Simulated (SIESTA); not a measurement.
**HgS under changes of volume**

One of the cells (21.736 Å³/atom); the others are scaled copies at fixed shape and fractional positions:

```xyz
2
Lattice="0.0000 2.7908 2.7908 2.7908 0.0000 2.7908 2.7908 2.7908 0.0000" Properties=species:S:1:pos:R:3 pbc="T T T"
Hg    0.0000    0.0000    0.0000
S     2.7908    2.7908    2.7908
```

Measurements of this composition are mostly on another form, of space group No. 152.

| Property | Result |
| --- | --- |
| Program | SIESTA 5.4.2 |
| Functional | PBEsol |
| Potentials or basis | PseudoDojo 0.4 standard (PBEsol files) |
| Basis | DZP (energy shift 0.003 Ry; two zetas on semicore shells) |
| Grid cutoff | 800 Ry |
| Energy shift | 0.003 Ry |
| k mesh | 8 × 8 × 8 |
| Occupations | fermi-dirac, width 0.05 eV |
| Spin | no spin polarisation |

```tsv
volume (Å³/atom)	energy over the lowest point (meV/atom)	pressure (GPa)
20.431	0.00	-0.4
20.866	3.59	-2.1
21.301	11.46	-3.6
21.736	23.18	-4.9
22.170	?	?
22.605	56.63	-7.2
23.040	77.59	-8.2
```

Task: What does the run at 22.170 Å³/atom give?

Result: Energy over the lowest point 38.35 meV/atom; pressure -6.1 GPa.

Worked out: A Birch-Murnaghan fit of order 3 (a polynomial in V^(-2/3)) to the other rows has its minimum at 20.32 Å³/atom, just outside them, with B0 = V·E''(V) = 86 GPa and B' = 4.3. It gives 38.35 meV/atom at 22.170 Å³/atom, against the run's 38.35, and -dE/dV = -6.2 GPa, against -6.1.

Energies are extrapolated to zero smearing.

Caveats: short orbitals over semicore shells can move pressures by several GPa; the basis of atomic orbitals isn't converged, which shifts pressures, moduli and gaps.

Cost: 7 timed runs behind this (PBEsol single point; inputs of 2 atoms) took 18 to 24 s of wall time each (median 22 s), on one thread of Arm Neoverse V1. Launch command of the longest: `siesta HgS.fdf > HgS.out 2>&1`. The hosts were shared with other jobs.
